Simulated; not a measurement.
TiNi:

```
Ni Ti
1.0
     4.08604    0.00000    0.00000
     0.00000    2.85620    0.00000
     0.00000    0.00000    4.58676
Ni Ti
2 2
Direct
  0.75000 0.00000 0.82097
  0.25000 0.00000 0.17903
  0.75000 0.50000 0.27441
  0.25000 0.50000 0.72559
```

The cell comes from a database or a generator and needn't be the stable form of this composition.

Base run:

| Quantity | Value |
| --- | --- |
| Program | unnamed code |
| Functional | LDA |
| Potentials or basis | all-electron LAPW, scalar-relativistic |
| Cutoff | 272 eV |
| Density cutoff | 1086 eV |
| Basis error allowed | 0.002 eV/atom |
| k mesh | 7 × 9 × 6 |
| Occupations | fermi-dirac, width 0.05 eV |
| Spin | collinear spin, ferromagnetic start |
| Starting moments | [1.0, 1.0, 1.0, 1.0] μB |

Its results: pressure -8.5 GPa; net moment 0.00 μB per cell; largest force 0.106 eV/Å.

After a change of settings the same cell gave: pressure 0.0 GPa; net moment 0.00 μB per cell; largest force 0.043 eV/Å. Which change was it?
A. functional from LDA to PBEsol
B. functional from LDA to PBEsol; basis error allowed from 0.002 eV/atom to 0.001 eV/atom
C. functional from LDA to r2SCAN

C.

Not every run made on this cell is shown here.

Wall-clock times with 4 atoms in the input: PBEsol band structure, 25 s; LDA band structure, 26 s; PBEsol single point, 39 s; r2SCAN band structure, 45 s. They ran on 4 threads of Arm Neoverse V1 or Intel Xeon 6975P-C (Granite Rapids). This isn't a like-for-like benchmark. The hosts were shared, so the times are rough. The program was a development build.
